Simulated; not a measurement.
# What a change of settings does to a run on K

Structure: COD 9011006, as refined from experiment and not relaxed. The listed cell was then made from it by scaling, straining or moving an atom.

First run: DFT, PBE, all-electron LAPW, scalar-relativistic.

Command: `dft run input.yaml --threads 1 --pin off --max-ram 2048MiB --backend cpu --events-out ev --progress --plain --runs-dir out` The run took 5.4 s on 1 thread of Intel(R) Xeon(R) Platinum 8375C CPU @ 2.90GHz (Ice Lake), with other jobs on the host, peak memory 0.28 GiB.

```yaml
crystal:
  lattice:
    - [-2.65727, 2.65727, 2.618]
    - [2.65727, -2.65727, 2.618]
    - [2.57873, 2.57873, -2.618]
  atoms:
    - { symbol: K, position: [0.0, 0.0, 0.0] }
kpoints:
  mp_grid: { grid: [10, 10, 10] }
scf:
  occupations: { method: fermi_dirac, width: 0.08 }
hamiltonian:
  xc: pbe
  pseudopotentials: { kind: all_electron, lapw: { basis_error: 0.0005 } }
output:
  forces: true
  stress: true
  eigenvalues: true
```

Result: converged; pressure 0.11 GPa; 7 SCF iterations.

The input is then changed:

```diff
@@ -6,4 +6,5 @@
   atoms:
     - { symbol: K, position: [0.0, 0.0, 0.0] }
+  symmetry: { detect: false }
 kpoints:
   mp_grid: { grid: [10, 10, 10] }
@@ -11,5 +12,5 @@
   occupations: { method: fermi_dirac, width: 0.08 }
 hamiltonian:
-  xc: pbe
+  xc: r2scan
   pseudopotentials: { kind: all_electron, lapw: { basis_error: 0.0005 } }
 output:
```

**Question.** What does the second run give?

**Answer.** It converged; pressure 0.25 GPa; 7 SCF iterations.
